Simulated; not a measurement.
**Zr2Cu: lattice vibrations and screening**

Aim: for Zr2Cu, find the equilibrium cell, relax to small forces and stress, compute the phonons at Γ and, if it has a gap, its response to an electric field and read the electric field gradients at the nuclei.

Method: DFT PBEsol, scalar-relativistic, plane waves, PAW.

## Step 1: Starting point

It takes space group I4/mmm (No. 139, tetragonal). Conventional cell: a = 3.220 Å, b = 3.220 Å, c = 11.183 Å, α = 90.00°, β = 90.00°, γ = 90.00°. Zr (site symmetry 4mm) has 4 Cu at 2.90 Å and 8 Zr at 3.04 to 3.22 Å as nearest neighbours. Cu (site symmetry 4/mmm) has 8 Zr at 2.90 Å and 4 Cu at 3.22 Å as nearest neighbours.

Coordinates:

```cif
data_structure
_symmetry_space_group_name_H-M 'I4/mmm'
_symmetry_Int_Tables_number 139
_cell_length_a 3.2204
_cell_length_b 3.2204
_cell_length_c 11.1832
_cell_angle_alpha 90.000
_cell_angle_beta 90.000
_cell_angle_gamma 90.000
_cell_volume 115.98
loop_
_atom_site_label
_atom_site_type_symbol
_atom_site_symmetry_multiplicity
_atom_site_Wyckoff_symbol
_atom_site_fract_x
_atom_site_fract_y
_atom_site_fract_z
_atom_site_occupancy
Zr1 Zr 4 e 0.00000 0.00000 0.34000 1
Cu1 Cu 2 a 0.00000 0.00000 0.00000 1
```

Source of the structure: the Crystallography Open Database.

## Step 2: Quick check of gap, pressure and forces

Input file input.yaml:

```yaml
crystal:
  lattice:
    - [-1.6102, 1.6102, 5.5916]
    - [1.6102, -1.6102, 5.5916]
    - [1.6102, 1.6102, -5.5916]
  atoms:
    - { symbol: Zr, position: [0.34, 0.34, 0.0] }
    - { symbol: Zr, position: [0.66, 0.66, 0.0] }
    - { symbol: Cu, position: [0.0, 0.0, 0.0] }
basis:
  ecutwfc: 420
kpoints:
  mp_grid: { grid: [8, 8, 8] }
hamiltonian:
  xc: pbesol
scf:
  occupations: { method: gaussian, width: 0.1 }
output:
  forces: true
  stress: true
  eigenvalues: true
```

Started as:

```bash
> dft run input.yaml --threads 1 --pin off --max-ram 2560MiB --backend cpu --events-out ev --progress --plain --runs-dir out
```

The log of the run, cut to the lines that bear on the results:

```text
[...]
SCF converged after 7 iterations
Free energy (F): -14846.366893 eV
[...]
E sigma→0 (E₀):  -14846.362814 eV
Entropy (-TS):   -0.008157 eV (-2.719 meV/atom)
Fermi energy:    14.585799 eV
[...]
--- Forces (eV/Å), atoms counted from 1 ---
  atom   1  Zr     0.00000000     0.00000000     0.98404565
  atom   2  Zr     0.00000000     0.00000000    -0.98404565
  atom   3  Cu    -0.00000000     0.00000000     0.00000000
[...]
--- Stress (GPa, compression-positive) ---
       -2.927527       0.000000      -0.000000
        0.000000      -2.927527      -0.000000
        0.000000       0.000000      -2.436670
  P = ⅓ Tr σ = -2.7639 GPa (-27.639 kbar)
--- Band table (eV; the first three rows and the last of 59) ---
  k-point 0: bands = ["-98.0618", "-55.5985", "-55.5985", "-55.5255", "-34.1797", "-33.9998", "-12.5366", "-12.0775", "-12.0775", "-11.8338", "-11.7647", "-11.7647", "7.8110", "10.8992", "10.9435", "11.3455", "11.5477", "11.5477", "11.6746", "12.5649", "14.0845", "15.0416", "16.2811", [...]
[...]
```

Run time: 2.4 s. Hardware: 1 thread of Intel Xeon 6975P-C (Granite Rapids), shared host; peak memory 0.41 GiB.

From the probe: pressure -2.8 GPa, largest force 0.98 eV/Å, gap on this mesh none (metal). With stress or forces this large, a rough relaxation on a coarse mesh goes ahead of the careful one.

## Step 3: Rough relaxation on the coarse mesh

Edit input.yaml of step 2 so:

```diff
@@ -21 +21,6 @@
   eigenvalues: true
+relax:
+  adjacent_minimum: "off"
+  f_tol: 0.05
+  max_steps: 80
+  cell: { stress_tol: 0.5 }
```

Started as:

```bash
> dft run input.yaml --threads 1 --pin off --max-ram 2560MiB --backend cpu --events-out ev --progress --plain --runs-dir out
```

The log of the run:

```text
Warning: RAYON_NUM_THREADS=1 ignored (pool sized by the plan → 1); use --threads N
basis.fft_grid_basis auto: the FFT boxes are laid along the combinations [[1, 0, 1], [0, 1, 1], [0, 0, 1]] of the cell's own vectors, 3.220, 3.220 and 6.038 Å long. The dense box has 24×24×45 points. Along the cell's own vectors, as sized, it would have 45×45×45, 3.52 times as many. Of the 16 symmetry operations that the crystal satisfies within crystal.symmetry.tolerance (time reversal apart; of a slab, those that keep its plane) the dense box along the cell's own vectors carries 16, and the one as laid loses 12 of those. basis.fft_grid_basis: typed keeps the cell's own vectors: state it where this run's energies or levels are differenced outside the engine with another run's, or held beside a run that keeps those vectors.
Engine: dft, x86_64-unknown-linux-gnu
Pseudopotentials: kind: paw
Pseudopotential: Zr, paw, valence charge 12, recommended cutoff 420 eV (normal), Zr.paw
Pseudopotential: Cu, paw, valence charge 19, recommended cutoff 420 eV (normal), Cu.paw
Functional definition: PBEsol
  exchange = pbesol_x
  correlation = pbesol_c
Crystal: 3 atoms, lattice volume = 57.990 Å³
Basis set: ecut = 420 eV, 1111 PW (Γ), FFT grids on a1+a3, a2+a3, a3, exchange–correlation on 48×48×90 points (8 copies of the dense FFT grid, shifted against one another)
Bands: 26, of which v1, the nominal top of the filled ones, is band 22 counted from 1 (21 counted from 0)
Symmetry: 16 space group operations
Space group: I4/mmm (ITA 139), of the structure as read, at distance tolerance 3.9e-5 Å
k-points: 59 of 512
Non-local potential: Zr, projectors of the file, l = 0: 3, l = 1: 2, l = 2: 2, l = 3: 2
Non-local potential: Cu, projectors of the file, l = 0: 3, l = 1: 2, l = 2: 3, l = 3: 1
PAW form: soft (Blöchl's): semilocal exchange-correlation on the pseudo side does not see the compensation charge
PAW frozen core: Zr, regenerated for the run's functional, and the local potential with it (the file was generated under x = pbe(κ = 0.804, μ = 0.2195149727645171), c = pbe(β = 0.06672455060314922))
PAW frozen core: Cu, regenerated for the run's functional, and the local potential with it (the file was generated under x = pbe(κ = 0.804, μ = 0.2195149727645171), c = pbe(β = 0.06672455060314922))
PAW one-centre angular grid: Zr, 590 points (default); XC on 64 Gauss nodes
PAW one-centre angular grid: Cu, 590 points (default); XC on 64 Gauss nodes
Initial density: superposition of atomic densities (neutral atoms: chi_scale 0, normalization atom), corrected by the library's trained network
Initial wavefunctions: pseudopotential atomic-orbital guess
Functional: x = pbesol(κ = 0.804, μ = 0.12345679012345678), c = pbesol(β = 0.046)
SCF iter   1: F=—  HF=-14846.377767 eV  |F-HF|=—  |Δ(HF+E_count)|=         —  Δρ=1.46e-2  dr2=8.73e-2  ethr=1.77e-3  ⟨swp⟩=4.0  Hψ=5236  notcnv=0
preconditioner: auto → Kerker (q_TF=auto, 2.596 Å⁻¹)  [metal: Δε(μ)=0.053 eV  Ē_g=3.996 eV  σ=0.100 eV  W_gap=0.29  n_scr=20 (ndim 8)  ℏωp=21.3 eV  f_vac=0.000  D(μ)=1.57/eV (n_scr^D=10)]
SCF iter   2: F=—  HF=-14846.367810 eV  |F-HF|=—  |Δ(HF+E_count)|=   9.96e-3  Δρ=2.78e-3  dr2=3.48e-3  ethr=2.03e-4  ⟨swp⟩=2.0  Hψ=2670  notcnv=0  defer=1
SCF iter   3: F=—  HF=-14846.367146 eV  |F-HF|=—  |Δ(HF+E_count)|=   6.64e-4  Δρ=2.08e-3  dr2=2.53e-3  ethr=8.10e-6  ⟨swp⟩=2.0  Hψ=1973  notcnv=0  defer=1
SCF iter   4: F=—  HF=-14846.366893 eV  |F-HF|=—  |Δ(HF+E_count)|=   2.53e-4  Δρ=3.31e-4  dr2=7.80e-5  ethr=5.89e-6  ⟨swp⟩=2.3  Hψ=1955  notcnv=0  defer=1
SCF iter   5: F=—  HF=-14846.366892 eV  |F-HF|=—  |Δ(HF+E_count)|=   5.83e-7  Δρ=1.10e-4  dr2=6.12e-6  ethr=1.81e-7  ⟨swp⟩=2.0  Hψ=2351  notcnv=0  defer=1
SCF iter   6: F=—  HF=-14846.366893 eV  |F-HF|=—  |Δ(HF+E_count)|=   8.80e-7  Δρ=2.22e-5  dr2=3.45e-7  ethr=1.42e-8  ⟨swp⟩=2.0  Hψ=2029  notcnv=0  defer=1
SCF iter   7: F=-14846.366893 eV  HF=-14846.366893 eV  |F-HF|=1.57e-8  |Δ(HF+E_count)|=   2.59e-8  Δρ=7.41e-6  dr2=2.54e-8  ethr=2.33e-10  ⟨swp⟩=4.4  Hψ=5480  notcnv=0
SCF 1 converged in 7 iterations: F = -14846.366893 eV  dr2 = 2.54e-8
relax step   1: F+E_penalty+E_count = -14846.36689316 eV  Δ(F+E_penalty+E_count) = +0.000e0 eV  max|allowed force component| = 9.840e-1 eV/Å  Δτ_max = 0.0000 Å  P = -2.764 GPa  Ω = 57.990 Å³  (7 SCF iters, dr2 threshold 1.00e-7 eV, accepted)
Crystal: 3 atoms, lattice volume = 56.291 Å³
Basis set: ecut = 420 eV, 1103 PW (Γ), FFT grids on a1+a3, a2+a3, a3, exchange–correlation on 48×48×90 points (8 copies of the dense FFT grid, shifted against one another)
Initial density: handed on by an earlier stage of this run
Initial wavefunctions: those handed on with the density
iter 1 solved again at ethr=2.82e-3 eV; its pass at ethr=3.10e-3 eV (dr2=1.21e0 eV) is discarded
SCF iter   1: F=—  HF=-14846.490177 eV  |F-HF|=—  |Δ(HF+E_count)|=         —  Δρ=2.25e-2  dr2=1.22e0  ethr=2.82e-3  ⟨swp⟩=1.0  Hψ=8037  notcnv=0
preconditioner: auto → Kerker (q_TF=auto, 2.609 Å⁻¹)  [metal: Δε(μ)=0.035 eV  Ē_g=13.639 eV  σ=0.100 eV  W_gap=0.20  n_scr=20 (ndim 8)  ℏωp=27.6 eV  f_vac=0.000  D(μ)=2.67/eV (n_scr^D=24)]
SCF iter   2: F=—  HF=-14846.344155 eV  |F-HF|=—  |Δ(HF+E_count)|=   1.46e-1  Δρ=1.26e-2  dr2=5.05e-1  ethr=2.82e-3  ⟨swp⟩=1.2  Hψ=1547  notcnv=0
SCF iter   3: F=—  HF=-14846.264310 eV  |F-HF|=—  |Δ(HF+E_count)|=   7.98e-2  Δρ=1.21e-2  dr2=4.62e-2  ethr=1.18e-3  ⟨swp⟩=2.0  Hψ=2299  notcnv=0
SCF iter   4: F=—  HF=-14846.251164 eV  |F-HF|=—  |Δ(HF+E_count)|=   1.31e-2  Δρ=1.56e-3  dr2=1.58e-3  ethr=1.07e-4  ⟨swp⟩=2.0  Hψ=2446  notcnv=0  defer=1
SCF iter   5: F=—  HF=-14846.250946 eV  |F-HF|=—  |Δ(HF+E_count)|=   2.18e-4  Δρ=2.76e-4  dr2=6.24e-5  ethr=3.66e-6  ⟨swp⟩=2.0  Hψ=2022  notcnv=0  defer=1
SCF iter   6: F=—  HF=-14846.250936 eV  |F-HF|=—  |Δ(HF+E_count)|=   9.96e-6  Δρ=1.40e-4  dr2=1.07e-5  ethr=1.45e-7  ⟨swp⟩=2.0  Hψ=2033  notcnv=0  defer=1
SCF iter   7: F=—  HF=-14846.250933 eV  |F-HF|=—  |Δ(HF+E_count)|=   2.85e-6  Δρ=2.00e-5  dr2=2.66e-7  ethr=6.98e-10  ⟨swp⟩=3.5  Hψ=6302  notcnv=0
SCF iter   8: F=-14846.250933 eV  HF=-14846.250933 eV  |F-HF|=2.27e-8  |Δ(HF+E_count)|=   1.18e-7  Δρ=7.30e-6  dr2=3.56e-8  ethr=6.18e-10  ⟨swp⟩=4.3  Hψ=4980  notcnv=0
SCF 2 converged in 8 iterations: F = -14846.250933 eV  dr2 = 3.56e-8
relax step   2: F+E_penalty+E_count = -14846.25093329 eV  Δ(F+E_penalty+E_count) = +1.160e-1 eV  max|allowed force component| = 1.603e0 eV/Å  Δτ_max = 0.1925 Å  P = +0.416 GPa  Ω = 56.291 Å³  energy of the carried Pulay correction = +3.214e-4 eV  (8 SCF iters, dr2 threshold 3.00e-7 eV, rejected (line search))
Crystal: 3 atoms, lattice volume = 56.532 Å³
iter 1 solved again at ethr=1.21e-3 eV; its pass at ethr=3.10e-3 eV (dr2=5.19e-1 eV) is discarded
SCF iter   1: F=—  HF=-14846.555819 eV  |F-HF|=—  |Δ(HF+E_count)|=         —  Δρ=1.31e-2  dr2=5.29e-1  ethr=1.21e-3  ⟨swp⟩=1.0  Hψ=7879  notcnv=0
preconditioner: auto → Kerker (q_TF=auto, 2.607 Å⁻¹)  [metal: Δε(μ)=0.044 eV  Ē_g=13.409 eV  σ=0.100 eV  W_gap=0.24  n_scr=20 (ndim 8)  ℏωp=27.5 eV  f_vac=0.000  D(μ)=1.90/eV (n_scr^D=12)]
SCF iter   2: F=—  HF=-14846.498111 eV  |F-HF|=—  |Δ(HF+E_count)|=   5.77e-2  Δρ=8.58e-3  dr2=2.41e-1  ethr=1.21e-3  ⟨swp⟩=1.0  Hψ=1534  notcnv=0
SCF iter   3: F=—  HF=-14846.449731 eV  |F-HF|=—  |Δ(HF+E_count)|=   4.84e-2  Δρ=1.08e-3  dr2=6.16e-4  ethr=5.60e-4  ⟨swp⟩=2.0  Hψ=2320  notcnv=0
SCF iter   4: F=—  HF=-14846.449677 eV  |F-HF|=—  |Δ(HF+E_count)|=   5.40e-5  Δρ=7.85e-4  dr2=2.25e-4  ethr=1.43e-6  ⟨swp⟩=2.4  Hψ=2815  notcnv=0
SCF iter   5: F=—  HF=-14846.449677 eV  |F-HF|=—  |Δ(HF+E_count)|=   7.31e-8  Δρ=6.15e-4  dr2=1.33e-4  ethr=5.24e-7  ⟨swp⟩=2.0  Hψ=2760  notcnv=0
SCF iter   6: F=—  HF=-14846.449641 eV  |F-HF|=—  |Δ(HF+E_count)|=   3.60e-5  Δρ=4.72e-5  dr2=1.58e-6  ethr=3.09e-7  ⟨swp⟩=2.0  Hψ=1982  notcnv=0
SCF iter   7: F=—  HF=-14846.449645 eV  |F-HF|=—  |Δ(HF+E_count)|=   4.46e-6  Δρ=2.50e-5  dr2=3.43e-7  ethr=3.67e-9  ⟨swp⟩=2.0  Hψ=2005  notcnv=0
SCF iter   8: F=—  HF=-14846.449645 eV  |F-HF|=—  |Δ(HF+E_count)|=   2.80e-9  Δρ=4.22e-6  dr2=1.33e-8  ethr=7.97e-10  ⟨swp⟩=2.2  Hψ=2209  notcnv=0
SCF iter   9: F=-14846.449645 eV  HF=-14846.449645 eV  |F-HF|=3.60e-10  |Δ(HF+E_count)|=   2.53e-9  Δρ=1.01e-6  dr2=6.22e-10  ethr=6.98e-12  ⟨swp⟩=4.2  Hψ=5556  notcnv=0
the search or the solves at the SCF's close seem to have found levels that the self-consistency loop had missed (the run counts 1). By its estimate they hold under 1e-12 electrons; where the run keeps them, the occupations were computed again with them
SCF 3 converged in 9 iterations: F = -14846.449645 eV  dr2 = 6.22e-10
relax step   3: F+E_penalty+E_count = -14846.44964516 eV  Δ(F+E_penalty+E_count) = -8.275e-2 eV  max|allowed force component| = 7.650e-2 eV/Å  Δτ_max = 0.0736 Å  P = -0.827 GPa  Ω = 56.532 Å³  energy of the carried Pulay correction = +2.752e-4 eV  (9 SCF iters, accepted)
Crystal: 3 atoms, lattice volume = 56.104 Å³
iter 1 solved again at ethr=3.07e-5 eV; its pass at ethr=3.10e-3 eV (dr2=1.32e-2 eV) is discarded
SCF iter   1: F=—  HF=-14846.452938 eV  |F-HF|=—  |Δ(HF+E_count)|=         —  Δρ=4.12e-3  dr2=1.33e-2  ethr=3.07e-5  ⟨swp⟩=1.0  Hψ=6292  notcnv=0
preconditioner: auto → Kerker (q_TF=auto, 2.610 Å⁻¹)  [metal: Δε(μ)=0.030 eV  Ē_g=13.464 eV  σ=0.100 eV  W_gap=0.17  n_scr=20 (ndim 8)  ℏωp=27.6 eV  f_vac=0.000  D(μ)=2.34/eV (n_scr^D=20)]
SCF iter   2: F=—  HF=-14846.451736 eV  |F-HF|=—  |Δ(HF+E_count)|=   1.20e-3  Δρ=8.51e-4  dr2=2.09e-3  ethr=3.07e-5  ⟨swp⟩=1.8  Hψ=1607  notcnv=0
SCF iter   3: F=—  HF=-14846.451388 eV  |F-HF|=—  |Δ(HF+E_count)|=   3.48e-4  Δρ=7.46e-4  dr2=9.21e-4  ethr=4.85e-6  ⟨swp⟩=2.2  Hψ=1970  notcnv=0
SCF iter   4: F=—  HF=-14846.451272 eV  |F-HF|=—  |Δ(HF+E_count)|=   1.15e-4  Δρ=1.89e-4  dr2=2.13e-5  ethr=2.14e-6  ⟨swp⟩=2.0  Hψ=1843  notcnv=0
SCF iter   5: F=—  HF=-14846.451269 eV  |F-HF|=—  |Δ(HF+E_count)|=   3.10e-6  Δρ=2.33e-5  dr2=7.93e-7  ethr=4.94e-8  ⟨swp⟩=2.2  Hψ=2183  notcnv=0
SCF iter   6: F=-14846.451270 eV  HF=-14846.451270 eV  |F-HF|=2.22e-8  |Δ(HF+E_count)|=   5.99e-7  Δρ=8.05e-6  dr2=4.70e-8  ethr=6.98e-10  ⟨swp⟩=5.1  Hψ=6349  notcnv=0
SCF 4 converged in 6 iterations: F = -14846.451270 eV  dr2 = 4.70e-8
relax step   4: F+E_penalty+E_count = -14846.45126984 eV  Δ(F+E_penalty+E_count) = -1.625e-3 eV  max|allowed force component| = 1.217e-2 eV/Å  Δτ_max = 0.0043 Å  P = +0.080 GPa  Ω = 56.104 Å³  energy of the carried Pulay correction = +3.574e-4 eV  (6 SCF iters, dr2 threshold 3.00e-7 eV, accepted)
Basis set: ecut = 420 eV, 1103 PW (Γ), FFT grids on a1+a3, a2+a3, a3, exchange–correlation on 48×48×80 points (8 copies of the dense FFT grid, shifted against one another)
Initial wavefunctions: pseudopotential atomic-orbital guess (no wavefunctions were taken with the density)
iter 1 solved again at ethr=5.00e-9 eV; its pass at ethr=3.10e-3 eV (dr2=2.15e-6 eV) is discarded
SCF iter   1: F=—  HF=-14846.450920 eV  |F-HF|=—  |Δ(HF+E_count)|=         —  Δρ=4.07e-5  dr2=1.53e-7  ethr=5.00e-9  ⟨swp⟩=3.7  Hψ=10033  notcnv=0
preconditioner: auto → Kerker (q_TF=auto, 2.610 Å⁻¹)  [metal: Δε(μ)=0.024 eV  Ē_g=13.499 eV  σ=0.100 eV  W_gap=0.13  n_scr=20 (ndim 8)  ℏωp=27.6 eV  f_vac=0.000  D(μ)=2.43/eV (n_scr^D=24)]
SCF iter   2: F=—  HF=-14846.450923 eV  |F-HF|=—  |Δ(HF+E_count)|=   3.19e-6  Δρ=2.98e-5  dr2=3.20e-7  ethr=3.56e-10  ⟨swp⟩=2.0  Hψ=2774  notcnv=0
SCF iter   3: F=—  HF=-14846.450923 eV  |F-HF|=—  |Δ(HF+E_count)|=   2.54e-9  Δρ=8.93e-6  dr2=2.91e-8  ethr=3.56e-10  ⟨swp⟩=2.0  Hψ=1809  notcnv=0
SCF iter   4: F=—  HF=-14846.450923 eV  |F-HF|=—  |Δ(HF+E_count)|=   8.02e-9  Δρ=3.94e-6  dr2=5.37e-9  ethr=6.78e-11  ⟨swp⟩=2.0  Hψ=2009  notcnv=0
iter 5 did not close the SCF: its close was put off for the readings that it lacked (scf_convergence_deferred on its scf_iter line)
SCF iter   5: F=-14846.450923 eV  HF=-14846.450923 eV  |F-HF|=4.87e-10  |Δ(HF+E_count)|=  4.55e-11  Δρ=1.22e-6  dr2=7.58e-10  ethr=1.25e-11  ⟨swp⟩=1.4  Hψ=1557  notcnv=0
SCF iter   6: F=-14846.450923 eV  HF=-14846.450923 eV  |F-HF|=3.27e-11  |Δ(HF+E_count)|=  6.18e-11  Δρ=2.47e-7  dr2=4.71e-11  ethr=1.76e-12  ⟨swp⟩=2.0  Hψ=4373  notcnv=0
SCF 5 converged in 6 iterations: F = -14846.450923 eV  dr2 = 4.71e-11
relax step   5: F+E_penalty+E_count = -14846.45092276 eV  Δ(F+E_penalty+E_count) = +3.471e-4 eV  max|allowed force component| = 1.194e-2 eV/Å  Δτ_max = 0.0000 Å  P = +0.080 GPa  Ω = 56.104 Å³  stress off target by 1.89e-1 GPa  SCF on the basis re-selected at this cell (its energy is not comparable with the rows above)  (6 SCF iters)
basis re-selected at this cell: Δ(F+E_penalty+E_count) = +3.471e-4 eV, ΔP = +0.000 GPa vs the last step (what re-selecting the basis moved, of the pressure what is left beyond the Pulay correction that the steps carried, after the strain that the cell walked since its last selection, with what the two solves' SCF thresholds leave and, on support functions, any second-order correction that the steps lacked; it is no measure of the basis error at this ecutwfc). The dense FFT grid was sized anew with the basis: this SCF ran on 24×24×40 points, the steps before it on 24×24×45, so part of this shift can come from that change (see relax.cell in the input reference). This SCF's stress stands 1.89e-1 GPa from its target on what of the cell is left free (relax.cell.stress_tol is 5.00e-1 GPa) and its largest allowed force component is 1.19e-2 eV/Å (relax.f_tol is 5.00e-2 eV/Å): within both
SCF converged after 6 iterations
Free energy (F): -14846.450923 eV
Harris-Foulkes:  -14846.450923 eV  (|F-HF|=3.27e-11)
Internal energy: -14846.438757 eV  (E = F + TS)
E sigma→0 (E₀):  -14846.444840 eV
Entropy (-TS):   -0.012166 eV (-4.055 meV/atom)
Fermi energy:    15.137844 eV
--- Per-component energies (eV) ---
  E_band       = -563.853868
  E_kinetic    = 967.529404
  E_local      = -6374.555923  (includes V_loc(G=0)·N_el)
  E_nonlocal   = 551.046137
  E_hartree    = 2698.034397
  E_xc         = -410.782732
  E_vxc        = -497.169237  (∫ρ·V_xc dr)
  E_paw        = -7423.309340  (= ΣΔE_a)
  E_vpaw       = -606.773762  (= ΣTr[D̂ρ^β])
  E_aug_tail   = 0.000312  (compensation charges beyond the density's cutoff)
  E_ewald      = -4854.938655
  E_core_change = 0.537643  (= ΣΔE_core)
  E_smearing   = -0.012166  (= −TS)
  E_closure    = 0.000000  (closes the sum)
  Σ components = -14846.450923   (vs F -14846.450923, Δ=0.00e0)
--- Forces (eV/Å), atoms counted from 1 ---
  atom   1  Zr     0.00000000     0.00000000    -0.01193519
  atom   2  Zr    -0.00000000    -0.00000000     0.01193519
  atom   3  Cu     0.00000000     0.00000000    -0.00000000
  max |Σ_I F_I| component: 5.20e-18 eV/Å
--- Stress (GPa, compression-positive) ---
        0.025357       0.000000      -0.000000
        0.000000       0.025357      -0.000000
       -0.000000      -0.000000       0.189168
  P = ⅓ Tr σ = 0.0800 GPa (0.800 kbar)
--- Band table (eV; the first three rows and the last of 59) ---
  k-point 0: bands = ["-97.6697", "-55.2054", "-55.2054", "-55.1297", "-33.5188", "-33.3686", "-11.9070", "-11.3688", "-11.3688", "-11.1797", "-11.1359", "-11.1359", "8.2249", "11.1722", "11.3036", "11.8733", "11.9277", "11.9277", "12.0384", "13.3128", "14.8018", "15.4419", "17.1432", "17.1432", "17.2481", "17.9194"]
  k-point 1: bands = ["-97.6696", "-55.2059", "-55.2058", "-55.1296", "-33.4934", "-33.3633", "-11.8725", "-11.4702", "-11.4550", "-11.2422", "-11.1996", "-11.1332", "8.8104", "11.2822", "11.4620", "11.7522", "11.8335", "11.9349", "12.6173", "13.7538", "14.4129", "15.5077", "16.3985", "16.5333", "16.8627", "17.6343"]
  k-point 2: bands = ["-97.6695", "-55.2070", "-55.2069", "-55.1294", "-33.4318", "-33.3507", "-11.8264", "-11.6578", "-11.5821", "-11.4406", "-11.3507", "-11.1455", "10.1706", "11.5938", "11.6240", "11.6276", "11.6732", "11.7304", "13.6545", "13.9434", "14.4605", "15.2530", "15.9357", "16.2967", "16.6822", "16.8824"]
  k-point 58: bands = ["-97.6697", "-55.2054", "-55.2054", "-55.1297", "-33.5066", "-33.3812", "-11.7444", "-11.3804", "-11.3804", "-11.3564", "-11.1235", "-11.1235", "9.2263", "10.5750", "11.0405", "11.0472", "11.9309", "11.9309", "12.0419", "13.7012", "14.1858", "15.2173", "16.2068", "16.2068", "18.0434", "18.7281"]
--- Relaxed structure (4 steps of the walk, 3 accepted, 1 SCFs on fresh bases) ---
  F+E_penalty+E_count = -14846.45092276 eV   max|allowed force component| = 1.194e-2 eV/Å   (the final SCF, on the basis selected at the relaxed cell)
  cell:  # Å, volume = 56.1039 Å³
    - [-1.5904816284335062, 1.5904816284335062, 5.544671929002203]
    - [1.5904816284335062, -1.5904816284335062, 5.544671929002203]
    - [1.5904816284335062, 1.5904816284335062, -5.544671929002203]
  atoms:
    - { symbol: Zr, position: [0.34619390346026635, 0.34619390346026635, 7.254651942508611e-35] }
    - { symbol: Zr, position: [0.6538060965397338, 0.6538060965397338, 9.27254197227607e-35] }
    - { symbol: Cu, position: [4.39502990968681e-19, 4.395029909686809e-19, -9.967343313393967e-35] }
```

It took 16 s on 1 thread of Intel Xeon 6975P-C (Granite Rapids), shared host; peak memory 0.42 GiB.

The steps of the relaxation:

| step | E - E(step 1) (eV/cell) | largest force component (eV/Å) | pressure (GPa) | volume (Å³) |
| --- | --- | --- | --- | --- |
| 1 | 0.0000 | 0.9840 | -2.76 | 57.99 |
| 2 | 0.1160 | 1.6034 | 0.42 | 56.29 |
| 3 | -0.0828 | 0.0765 | -0.83 | 56.53 |
| 4 | -0.0844 | 0.0122 | 0.08 | 56.10 |
| 5 | -0.0840 | 0.0119 | 0.08 | 56.10 |

Step 1 is the start. Step 5 repeats the geometry before it on a plane-wave basis chosen anew for that cell, so its energy need not be comparable with the rows above. Step 2 was tried and not accepted.

Lengths and angles in the start's conventional setting:

|  | before | after | change |
| --- | --- | --- | --- |
| a (Å) | 3.220 | 3.181 | -1.2 % |
| b (Å) | 3.220 | 3.181 | -1.2 % |
| c (Å) | 11.183 | 11.089 | -0.8 % |
| volume (Å³/atom) | 19.33 | 18.70 | -3.3 % |
| shortest distance (Å) | 2.896 | 2.823 | -2.5 % |
| space group (0.01 Å) | I4/mmm | I4/mmm | same |

Forces and stress were held to the start's 16 operations: a distortion of lower symmetry was not tested.

[end of part 1 of 4]
